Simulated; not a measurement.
# Ni4N (Pm-3m): reference runs

How does Ni4N come out in PBE? The cell is run as given and disturbed.

Program: an electronic-structure code. These are calculated values, not measurements. Logs are shortened: lines on timing, memory, paths and dates and some standing lists are left out, and cuts for length are marked.

### 1 Starting point

It takes space group Pm-3m (No. 221, cubic). The conventional cell has a = 3.715 Å, b = 3.715 Å, c = 3.715 Å, α = 90.00°, β = 90.00°, γ = 90.00°. Ni (site symmetry 4/mmm) is surrounded by 2 N at 1.86 Å. Ni (site symmetry m-3m) is surrounded by 12 Ni at 2.63 Å. N (site symmetry m-3m) has 6 Ni at 1.86 Å as nearest neighbours.

The cell comes from a database or a generator and needn't be the stable form of this composition.

### 2 Single point, PBE, collinear spin, ferromagnetic start

File input.yaml:

```yaml
crystal:
  lattice:
    - [3.715139, 0.0, 0.0]
    - [0.0, 3.715139, 0.0]
    - [0.0, 0.0, 3.715139]
  atoms:
    - { symbol: Ni, position: [0.0, 0.5, 0.5], spin: 1.0 }
    - { symbol: Ni, position: [0.5, 0.0, 0.5], spin: 1.0 }
    - { symbol: Ni, position: [0.5, 0.5, 0.0], spin: 1.0 }
    - { symbol: Ni, position: [0.0, 0.0, 0.0], spin: 1.0 }
    - { symbol: "N", position: [0.5, 0.5, 0.5] }
hamiltonian:
  xc: pbe
  pseudopotentials: { kind: paw }
magnetization:
  spin_polarized: true
kpoints:
  mp_grid: { grid: [7, 7, 7] }
scf:
  occupations: { method: fermi_dirac, width: 0.05 }
output:
  forces: true
  stress: true
  eigenvalues: true
```

Potentials or basis: built-in PAW.

Run with:

```sh
dft run input.yaml --threads 2 --pin off --max-ram 5120MiB --backend cpu --events-out ev --progress --plain --runs-dir out
```

Log:

```text
Warning: RAYON_NUM_THREADS=2 ignored (pool sized by the plan → 2); use --threads N
Engine: dft, aarch64-unknown-linux-gnu
Pseudopotentials: kind: paw
Pseudopotential: Ni, paw, valence charge 18, recommended cutoff 420 eV (normal), Ni.paw
Pseudopotential: N, paw, valence charge 5, recommended cutoff 420 eV (normal), N.paw
Functional definition: PBE
  parameter kappa = 0.804
  parameter beta = 0.06672455060314922
  exchange = pbe_x(kappa = kappa, mu = beta*pi^2/3)
  correlation = pbe_c(beta = beta)
Crystal: 5 atoms, lattice volume = 51.277 Å³
Basis set: ecut = 420 eV, 1021 PW (Γ), exchange–correlation on 50×50×50 points (8 copies of the dense FFT grid, shifted against one another)
Bands: 49, of which v1, the nominal top of the filled ones, is band 39 counted from 1 (38 counted from 0)
Symmetry: 48 space group operations
Space group: Pm-3m (ITA 221), of the structure as read, at distance tolerance 3.7e-5 Å
Magnetic group: BNS 221.92 (UNI 1594), of the structure as read, at distance tolerance 3.7e-5 Å
k-points: 20 of 343
Non-local potential: Ni, projectors of the file, l = 0: 3, l = 1: 2, l = 2: 3, l = 3: 1
Non-local potential: N, projectors of the file, l = 0: 2, l = 1: 2, l = 2: 1
PAW form: soft (Blöchl's): semilocal exchange-correlation on the pseudo side does not see the compensation charge
PAW one-centre angular grid: Ni, 590 points (default); XC on 64 Gauss nodes
PAW one-centre angular grid: N, 110 points (default); XC on 64 Gauss nodes
Initial density: superposition of atomic densities (chi_scale 0.1, normalization cell, long waves kept (reshape's long-wave potential 0.02 eV rms))
Starting moments: Σ|m| = 4 μB on 4 of 5 sites
Initial wavefunctions: pseudopotential atomic-orbital guess
Functional: x = pbe(κ = 0.804, μ = 0.2195149727645171), c = pbe(β = 0.06672455060314922)
SCF iter   1: F=—  HF=-23736.351884 eV  |F-HF|=—  |Δ(HF+E_count)|=         —  Δρ=8.39e-2 (↑5.66e-2 ↓8.39e-2)  dr2=3.31e0  dr2_m=1.13e0  M=2.181 μB ∫|m|=2.305 μB  β_m=0.30  ethr=3.10e-3  ⟨swp⟩=5.9  Hψ=6255  notcnv=0  defer=11
Mixer restart at iter 1: flushing history
preconditioner: auto → Kerker (q_TF=auto, 2.920 Å⁻¹)  [metal: Δε(μ)=0.002 eV  Ē_g=9.313 eV  σ=0.050 eV  W_gap=0.01  n_scr=18 (ndim 8)  ℏωp=34.8 eV  f_vac=0.000  D(μ)=9.07/eV (n_scr^D=170)]
spin=Collinear: Kerker preconditioning applied to the charge; magnetization (m = ρ↑ − ρ↓) channel mixes plain (no charge-response kernel on spin).
SCF iter   2: F=—  HF=-23738.395953 eV  |F-HF|=—  |Δ(HF+E_count)|=    2.04e0  Δρ=6.15e-2 (↑3.32e-2 ↓6.15e-2)  dr2=8.04e-1  dr2_m=6.96e-1  M=2.103 μB ∫|m|=2.225 μB  β_m=0.45  ethr=3.10e-3  ⟨swp⟩=2.3  Hψ=2829  notcnv=0  defer=109
SCF iter   3: F=—  HF=-23740.980360 eV  |F-HF|=—  |Δ(HF+E_count)|=    2.58e0  Δρ=3.95e-2 (↑2.15e-2 ↓3.95e-2)  dr2=6.66e-1  dr2_m=2.72e-1  M=1.977 μB ∫|m|=2.091 μB  β_m=0.71  ethr=1.04e-3  ⟨swp⟩=2.5  Hψ=3039  notcnv=0  defer=116
SCF iter   4: F=—  HF=-23742.390900 eV  |F-HF|=—  |Δ(HF+E_count)|=    1.41e0  Δρ=3.00e-2 (↑9.82e-3 ↓3.00e-2)  dr2=4.73e-1  dr2_m=8.35e-2  M=1.645 μB ∫|m|=1.779 μB  β_m=0.78  ethr=8.65e-4  ⟨swp⟩=3.0  Hψ=3519  notcnv=0  defer=128
SCF iter   5: F=—  HF=-23742.409733 eV  |F-HF|=—  |Δ(HF+E_count)|=   1.88e-2  Δρ=2.15e-2 (↑4.32e-3 ↓2.15e-2)  dr2=2.46e-1  dr2_m=4.24e-2  M=1.548 μB ∫|m|=1.677 μB  β_m=0.86  ethr=6.14e-4  ⟨swp⟩=2.2  Hψ=2551  notcnv=0  defer=131
SCF iter   6: F=—  HF=-23742.415453 eV  |F-HF|=—  |Δ(HF+E_count)|=   5.72e-3  Δρ=1.37e-2 (↑8.86e-3 ↓1.37e-2)  dr2=1.62e-1  dr2_m=4.87e-3  M=1.540 μB ∫|m|=1.666 μB  β_m=0.72  ethr=3.20e-4  ⟨swp⟩=2.4  Hψ=2937  notcnv=0  defer=131
SCF iter   7: F=—  HF=-23742.390724 eV  |F-HF|=—  |Δ(HF+E_count)|=   2.47e-2  Δρ=4.39e-3 (↑2.41e-3 ↓4.39e-3)  dr2=2.28e-3  dr2_m=4.85e-3  M=1.473 μB ∫|m|=1.597 μB  β_m=0.79  ethr=2.10e-4  ⟨swp⟩=2.4  Hψ=3141  notcnv=0  defer=130
SCF iter   8: F=—  HF=-23742.389694 eV  |F-HF|=—  |Δ(HF+E_count)|=   1.03e-3  Δρ=2.50e-3 (↑2.18e-3 ↓2.50e-3)  dr2=3.91e-3  dr2_m=1.33e-3  M=1.404 μB ∫|m|=1.526 μB  β_m=0.89  ethr=2.96e-6  ⟨swp⟩=2.0  Hψ=3483  notcnv=0  defer=130
SCF iter   9: F=—  HF=-23742.389991 eV  |F-HF|=—  |Δ(HF+E_count)|=   2.97e-4  Δρ=1.81e-3 (↑9.33e-4 ↓1.81e-3)  dr2=2.64e-3  dr2_m=1.07e-4  M=1.347 μB ∫|m|=1.467 μB  β_m=0.92  ethr=2.96e-6  ⟨swp⟩=2.0  Hψ=2950  notcnv=0  defer=130
SCF iter  10: F=—  HF=-23742.390395 eV  |F-HF|=—  |Δ(HF+E_count)|=   4.04e-4  Δρ=1.56e-3 (↑5.69e-4 ↓1.56e-3)  dr2=1.34e-3  dr2_m=1.79e-4  M=1.355 μB ∫|m|=1.473 μB  β_m=0.94  ethr=2.96e-6  ⟨swp⟩=2.0  Hψ=2691  notcnv=0  defer=130
SCF iter  11: F=—  HF=-23742.390302 eV  |F-HF|=—  |Δ(HF+E_count)|=   9.34e-5  Δρ=8.06e-5 (↑6.63e-5 ↓8.06e-5)  dr2=3.22e-6  dr2_m=1.07e-6  M=1.361 μB ∫|m|=1.480 μB  β_m=0.97  ethr=1.74e-6  ⟨swp⟩=2.0  Hψ=2425  notcnv=0  defer=130
SCF iter  12: F=—  HF=-23742.390509 eV  |F-HF|=—  |Δ(HF+E_count)|=   2.08e-4  Δρ=1.22e-4 (↑5.38e-5 ↓1.22e-4)  dr2=9.69e-6  dr2_m=8.74e-7  M=1.361 μB ∫|m|=1.480 μB  β_m=0.97  ethr=4.18e-9  ⟨swp⟩=2.1  Hψ=3470  notcnv=0  defer=130
SCF iter  13: F=—  HF=-23742.390508 eV  |F-HF|=—  |Δ(HF+E_count)|=   1.66e-6  Δρ=4.01e-5 (↑4.01e-5 ↓3.59e-5)  dr2=1.91e-6  dr2_m=4.45e-8  M=1.360 μB ∫|m|=1.478 μB  β_m=0.89  ethr=4.18e-9  ⟨swp⟩=2.0  Hψ=3352  notcnv=0  defer=130
SCF iter  14: F=—  HF=-23742.390508 eV  |F-HF|=—  |Δ(HF+E_count)|=   7.89e-9  Δρ=1.34e-5 (↑1.34e-5 ↓1.08e-5)  dr2=2.06e-7  dr2_m=5.99e-9  M=1.360 μB ∫|m|=1.478 μB  β_m=0.94  ethr=2.49e-9  ⟨swp⟩=2.2  Hψ=2346  notcnv=0  defer=130
SCF iter  15: F=—  HF=-23742.390508 eV  |F-HF|=—  |Δ(HF+E_count)|=   2.01e-8  Δρ=3.95e-6 (↑1.10e-6 ↓3.95e-6)  dr2=5.58e-9  dr2_m=2.27e-9  M=1.360 μB ∫|m|=1.478 μB  β_m=0.97  ethr=2.67e-10  ⟨swp⟩=2.2  Hψ=2605  notcnv=0  defer=130
SCF iter  16: F=—  HF=-23742.390508 eV  |F-HF|=—  |Δ(HF+E_count)|=   7.29e-9  Δρ=1.39e-5 (↑4.93e-6 ↓1.39e-5)  dr2=1.51e-7  dr2_m=1.20e-8  M=1.360 μB ∫|m|=1.478 μB  β_m=0.97  ethr=7.25e-12  ⟨swp⟩=2.0  Hψ=3013  notcnv=0  defer=130
SCF iter  17: F=-23742.390508 eV  HF=-23742.390508 eV  |F-HF|=3.60e-10  |Δ(HF+E_count)|=   5.58e-9  Δρ=1.04e-6 (↑1.36e-7 ↓1.04e-6)  dr2=4.52e-10  dr2_m=1.26e-10  M=1.360 μB ∫|m|=1.478 μB  ethr=7.25e-12  ⟨swp⟩=7.8  Hψ=7302  notcnv=0
SCF 1 converged in 17 iterations: F = -23742.390508 eV  dr2 = 4.52e-10
SCF converged after 17 iterations
Magnetization: 1.3597 μB (39.1798 up, 37.8202 down)
Absolute magnetization: 1.4788 μB (∫|ρ↑−ρ↓|, with the PAW one-centre terms)
Spin contamination: 0.0368 ħ² per cell (⟨S²⟩ above its minimum at these occupations)
Per-site moments (μB) at R_I (Å): [(0.23061791206544452, 0.76624741875), (0.2306179120654445, 0.76624741875), (0.23061791206544444, 0.76624741875), (0.6723327930451846, 1.0836374917296263), (0.023309118850855397, 0.76624741875)]
Free energy (F): -23742.390508 eV
Harris-Foulkes:  -23742.390508 eV  (|F-HF|=3.60e-10)
Internal energy: -23742.325240 eV  (E = F + TS)
E sigma→0 (E₀):  -23742.357874 eV
Entropy (-TS):   -0.065268 eV (-13.054 meV/atom)
Fermi energy:    16.759502 eV
--- Per-component energies (eV) ---
  E_band       = -1200.855421
  E_kinetic    = 1261.342065
  E_local      = -14622.815251  (includes V_loc(G=0)·N_el)
  E_nonlocal   = 2601.423749
  E_hartree    = 6103.698658
  E_xc         = -397.515422
  E_vxc        = -511.548052  (∫ρ·V_xc dr)
  E_paw        = -6655.487163  (= ΣΔE_a)
  E_vpaw       = -2136.656545  (= ΣTr[D̂ρ^β])
  E_aug_tail   = 0.002322  (compensation charges beyond the density's cutoff)
  E_ewald      = -12032.974198
  E_smearing   = -0.065268  (= −TS)
  E_closure    = 0.000000  (closes the sum)
  Σ components = -23742.390508   (vs F -23742.390508, Δ=0.00e0)
--- Forces (eV/Å), atoms counted from 1 ---
  atom   1  Ni     0.00000000     0.00000000     0.00000000
  atom   2  Ni    -0.00000000    -0.00000000    -0.00000000
  atom   3  Ni     0.00000000    -0.00000000    -0.00000000
  atom   4  Ni    -0.00000000     0.00000000    -0.00000000
  atom   5  N      0.00000000     0.00000000     0.00000000
  max |Σ_I F_I| component: 1.04e-28 eV/Å
--- Stress (GPa, compression-positive) ---
        2.266809       0.000000       0.000000
       -0.000000       2.266809       0.000000
        0.000000       0.000000       2.266809
  P = ⅓ Tr σ = 2.2668 GPa (22.668 kbar)
--- Band table (eV; the first three rows and the last of 40) ---
  k-point 0 ↑: bands = ["-86.6741", "-86.6568", "-86.6568", "-86.1563", "-47.4843", "-47.4843", "-47.4843", "-46.8718", "-46.8718", "-46.8718", "-46.8579", "-46.8579", "-46.8579", "-46.5538", "-46.5538", "-46.5538", "-0.8473", "9.9525", "11.6013", "11.6013", "11.6013", "12.9298", "12.9298", "12.9775", "12.9775", "12.9775", "14.6600", "14.6600", "14.6600", "15.0327", "15.0327", "16.0355", "16.0355", "16.0355", "16.1815", "16.1815", "16.3179", "16.5249", "16.5249", "16.5249", "18.6801", "21.8535", "21.8535", "21.8535", "23.9418", "23.9418", "29.5760", "29.5760", "29.5760"]
  k-point 1 ↑: bands = ["-86.6733", "-86.6576", "-86.6568", "-86.1563", "-47.4840", "-47.4840", "-47.4839", "-46.8716", "-46.8711", "-46.8711", "-46.8585", "-46.8585", "-46.8580", "-46.5549", "-46.5543", "-46.5543", "-0.7570", "9.9385", "11.1463", "11.4092", "11.4092", "12.9999", "13.0403", "13.0504", "13.1984", "13.1984", "14.5870", "14.7320", "14.7320", "15.0392", "15.2295", "16.0357", "16.0556", "16.0556", "16.1410", "16.1478", "16.2524", "16.3478", "16.3478", "16.5251", "18.8441", "20.8451", "22.1066", "22.1066", "24.0171", "25.1726", "28.6331", "28.9327", "28.9327"]
  k-point 2 ↑: bands = ["-86.6712", "-86.6596", "-86.6568", "-86.1564", "-47.4834", "-47.4834", "-47.4828", "-46.8711", "-46.8691", "-46.8691", "-46.8600", "-46.8600", "-46.8583", "-46.5573", "-46.5553", "-46.5553", "-0.5407", "9.3289", "11.0974", "11.0974", "11.1739", "13.0244", "13.2087", "13.3627", "13.5797", "13.5797", "14.3956", "14.9180", "14.9180", "15.0415", "15.2415", "15.9358", "15.9358", "15.9561", "15.9822", "16.0361", "16.1212", "16.1212", "16.1648", "16.5254", "19.1297", "19.8998", "22.6798", "22.6798", "24.2668", "27.0497", "27.0745", "27.8548", "27.8548"]
  k-point 19 ↓: bands = ["-86.3689", "-86.3680", "-86.3680", "-85.3546", "-47.3219", "-47.2020", "-47.2020", "-46.5906", "-46.5905", "-46.5905", "-46.5205", "-46.5205", "-46.5201", "-45.7748", "-45.7744", "-45.7744", "0.7150", "8.6306", "8.6306", "8.6537", "12.8592", "13.7867", "13.8836", "13.8836", "14.7579", "14.7579", "14.8492", "15.3829", "15.3829", "15.5104", "15.5104", "15.6760", "16.3253", "16.3881", "16.4386", "16.4386", "16.6050", "16.6050", "17.2521", "17.2521", "18.7365", "18.7365", "19.0564", "22.0008", "25.4986", "26.1218", "26.1218", "28.8937", "35.0758"]
```

Wall time 7.6 s (2 threads of Arm Neoverse V1, shared host); peak memory 0.43 GiB.

What came out:

```
Free energy            : -23742.3905 eV
Pressure               : 2.3 GPa
Band gap on the k mesh : none (metal or under the smearing width)
Net moment             : 1.36 μB per cell
Absolute moment        : 1.48 μB per cell
Site moments           : Ni +0.23, +0.67; N +0.02 μB
```

With open d or f shells a metallic result of PBE can be an artefact of self-interaction; +U or a hybrid may open a gap.

### 3 Single point, PBE, collinear spin, ferromagnetic start (atoms moved at random, drawn with an rms of 0.05 Å)

File input.yaml:

```yaml
crystal:
  lattice:
    - [3.715139, 0.0, 0.0]
    - [0.0, 3.715139, 0.0]
    - [0.0, 0.0, 3.715139]
  atoms:
    - { symbol: Ni, position: [0.012904, 0.496392, 0.489299], spin: 1.0 }
    - { symbol: Ni, position: [0.498921, -0.000927, 0.499882], spin: 1.0 }
    - { symbol: Ni, position: [0.495585, 0.496855, -0.004904], spin: 1.0 }
    - { symbol: Ni, position: [0.007901, 0.00487, -0.005223], spin: 1.0 }
    - { symbol: "N", position: [0.501804, 0.513112, 0.491663] }
hamiltonian:
  xc: pbe
  pseudopotentials: { kind: paw }
magnetization:
  spin_polarized: true
kpoints:
  mp_grid: { grid: [7, 7, 7] }
scf:
  occupations: { method: fermi_dirac, width: 0.05 }
output:
  forces: true
  stress: true
  eigenvalues: true
  write_density: true
  write_potential: true
  elf: true
  volumetric_format: npy
```

Potentials or basis: built-in PAW.

Run with:

```sh
dft run input.yaml --threads 2 --pin off --max-ram 5120MiB --backend cpu --events-out ev --progress --plain --runs-dir out
```

Run time: 2 min. Hardware: 2 threads of Arm Neoverse V1, shared host; peak memory 0.85 GiB.

The run converged. Its results:

```
Free energy            : -23742.3477 eV
Pressure               : 2.8 GPa
Largest force          : 0.982 eV/Å
Band gap on the k mesh : none (metal or under the smearing width)
Net moment             : 1.27 μB per cell
Absolute moment        : 1.39 μB per cell
Site moments           : Ni +0.20, +0.21, +0.67; N +0.02 μB
```

Forces on the atoms (eV/Å):
```
Ni  -0.976 -0.008  0.103
Ni   0.255  0.605 -0.041
Ni   0.305 -0.011 -0.175
Ni  -0.194 -0.082 -0.017
N    0.611 -0.504  0.130
```

Stress tensor (GPa, compression positive):
```
 2.67  0.15 -0.06
 0.15  3.30  0.13
-0.06  0.13  2.29
```

Levels at points of the mesh, in eV from the Fermi level:
Spin up:
```
           k point  band 35  band 36  band 37  band 38  band 39  band 40  band 41  band 42  band 43  band 44
(0.00, 0.00, 0.00)    -0.57    -0.57    -0.43    -0.24    -0.23    -0.23     1.90     5.09     5.11     5.12
```
Spin down:
```
           k point  band 35  band 36  band 37  band 38  band 39  band 40  band 41  band 42
(0.00, 0.00, 0.00)    -0.24    -0.07    -0.06     0.36     0.36     0.36     2.10     5.10
```
